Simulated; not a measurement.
# VO: how the free axis answers a strain

VO, Fm-3m, a = 4.453 Å. The structure is a Materials Project entry; whether it is the stable form wasn't checked. The program: PBE+U, PAW, 420 eV, Γ-centred 8×8×6 mesh on 4 atoms, Gaussian smearing 0.02 eV; U_eff V 3.25 eV; collinear spin, largest moment 2.3 μB. Series: biaxial strain in the a-b plane, c and atoms relaxed; x is the strain in per cent. The axes a, b, c are those of the computed cell (3.149, 3.149, 4.453 Å), along [1 1 0], [-1 1 0], [0 0 1] of the cell named above. y is the change of c in per cent of 4.453 Å.

| x (%) | y (%) |
| --- | --- |
| -3.0 | 1.27 |
| -2.0 | 0.84 |
| -1.0 | 0.42 |
| 0.0 | 0.00 |
| 1.0 | -0.38 |
| 2.0 | -0.75 |
| 3.0 | ? |

Problem. Fit y = c1 x + c2 x² to the other rows, say what c1 measures, and predict the missing y.

Solution. Least squares on the rows shown. y = −0.3959 x + 0.009918 x². With no stress along c, c1 = −2C12/C11 = -0.396. At x = 3.0 the fit asked for gives -1.10 %. The run gave -1.12 %, so the fit is 0.02 % too high, a small miss on the scale of the series.

The state reached may not be the lowest one. The program reads another magnetic order as possibly lower. Moments started parallel, and an antiferromagnetic order may lie lower.

Time and hardware: 14 of the runs behind this (inputs of 4 atoms) took 11 to 48 s of wall time each (median 16 s), on one thread (processor not recorded). Of these: PBE+U single point, 15 s; PBE+U cell relaxation (6 runs), 34 to 48 s each. Each time covers all that its run computed. The program was a development build.
